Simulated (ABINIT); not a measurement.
HfS3:

```
CELL_PARAMETERS angstrom
5.13401 0.00000 0.00000
0.00000 3.59888 0.00000
-1.20588 0.00000 9.08945
ATOMIC_POSITIONS crystal
Hf 0.71442 0.25000 0.34864
Hf 0.28558 0.75000 0.65136
S 0.47284 0.75000 0.17805
S 0.52716 0.25000 0.82195
S 0.76230 0.75000 0.55190
S 0.23770 0.25000 0.44810
S 0.12427 0.25000 0.82182
S 0.87573 0.75000 0.17818
```

The cell is a database's computed one.

```yaml
Program: ABINIT 10.8.3 (patched build)
Task: relaxation of cell and atoms
Functional: PBEsol
Potentials_or_basis: JTH PAW PBE v2.0
Cutoff: 544 eV
k_mesh: 3 × 4 × 2
Occupations: fermi-dirac, width 0.05 eV
Spin: no spin polarisation
```

At the start: pressure -1.7 GPa; volume 20.99 Å³/atom.

Q: How do energy, volume and symmetry change on relaxing?

A: Over 12 steps the energy falls by 9.6 meV/atom and the volume is 20.18 Å³/atom (-3.9 %); space group P2_1/m (No. 11, to 0.05 Å).

Step by step:
| step | energy change (eV) | largest force (eV/Å) | pressure (GPa) | volume (Å³) |
| --- | --- | --- | --- | --- |
| 1 | 0.0000 | 0.3887 | -1.69 | 167.94 |
| 2 | -0.0142 | 0.3382 | -1.35 | 167.08 |
| 3 | -0.0520 | 0.1518 | 0.41 | 162.66 |
| 4 | -0.0567 | 0.1194 | 0.44 | 162.29 |
| 5 | -0.0698 | 0.1173 | 0.15 | 161.54 |
| 6 | -0.0709 | 0.1469 | 0.01 | 161.69 |
| 7 | -0.0726 | 0.1623 | -0.15 | 161.90 |
| 8 | -0.0742 | 0.1419 | -0.19 | 161.95 |
| 9 | -0.0758 | 0.0810 | -0.11 | 161.79 |
| 10 | -0.0765 | 0.0493 | -0.01 | 161.57 |
| 11 | -0.0767 | 0.0287 | 0.03 | 161.47 |
| 12 | -0.0767 | 0.0150 | 0.01 | 161.45 |

Final structure:
```xyz
8
Lattice="4.9632 0.0000 -0.0002 0.0000 3.5873 0.0000 -1.1662 0.0000 9.0681" Properties=species:S:1:pos:R:3 pbc="T T T"
Hf    3.1395    0.8968    3.1441
Hf    0.6576    2.6905    5.9238
S     2.0864    2.6905    1.6139
S     1.7107    0.8968    7.4541
S     3.1388    2.6905    4.9961
S     0.6583    0.8968    4.0718
S    -0.3959    0.8968    7.4505
S     4.1929    2.6905    1.6174
```

Caveat: the k mesh is coarse (spacing up to 0.44 Å⁻¹), so the values aren't converged; the PAW data sets were made with another functional, which shifts forces and pressure a little; this functional lacks dispersion, which binds the layers, so the pressure and a relaxed spacing across them are unreliable.

The PBEsol cell relaxation behind this (8 atoms in its input) took 6 min on 4 MPI ranks of Arm Neoverse V2. Command: `mpirun --bind-to none -np 4 abinit run.abi > log 2>&1`. The host was shared with other jobs.
